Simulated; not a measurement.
Starting structure, O over the place (1/4, 2/4) of the surface cell, counted from the highest slab atom, its height relaxed (C, Fd-3m (No. 227), (1 1 0) face):

```
CELL_PARAMETERS angstrom
2.51292 0.00000 0.00000
0.00000 3.55381 0.00000
0.00000 0.00000 25.28231
ATOMIC_POSITIONS crystal
C 0.50000 0.00000 0.33620
C 0.00000 0.25000 0.33620
C 0.00000 0.50000 0.38590
C 0.50000 0.75000 0.38590
C 0.50000 0.00000 0.43560
C 0.00000 0.25000 0.43560
C 0.00000 0.50122 0.48508
C 0.50000 0.74878 0.48508
C 0.50000 0.00979 0.53608
C 0.00000 0.24021 0.53608
C 0.00000 0.52962 0.57778
C 0.50000 0.72038 0.57778
O 0.25000 0.02962 0.60388
```

Theory: DFT PBEsol, scalar-relativistic, plane waves, PAW. Cutoff 420 eV; k points 11×8×1 on the computed 13-atom cell (Γ-centred); Gaussian smearing, width 0.05 eV; collinear spin from starting moments 0 0 0 0 0 0 0 0 0 0 0 0 2 μB. A dipole correction removes the field between periodic images along c.

Atoms 1, 2, 3, 4, 5, 6, 7, 8, 9, 10, 11, 12 (counted from 1) are held. Atom 13 may move along c only. The cell is fixed. Force threshold 0.02 eV/Å.

Q: Where does it end?

A: The energy falls by 1.697 eV in 6 steps, to:

```
C O
1.0
     2.51292    0.00000    0.00000
     0.00000    3.55381    0.00000
     0.00000    0.00000   25.28231
C O
12 1
Direct
  0.50000 0.00000 0.33620
  0.00000 0.25000 0.33620
  0.00000 0.50000 0.38590
  0.50000 0.75000 0.38590
  0.50000 0.00000 0.43560
  0.00000 0.25000 0.43560
  0.00000 0.50122 0.48508
  0.50000 0.74878 0.48508
  0.50000 0.00979 0.53608
  0.00000 0.24021 0.53608
  0.00000 0.52962 0.57778
  0.50000 0.72038 0.57778
  0.25000 0.02962 0.62249
```

The end is the local minimum or symmetric point that this start leads to.

Cost: 1 run of about 11 core-minutes, on Arm Neoverse V2 (shared hosts).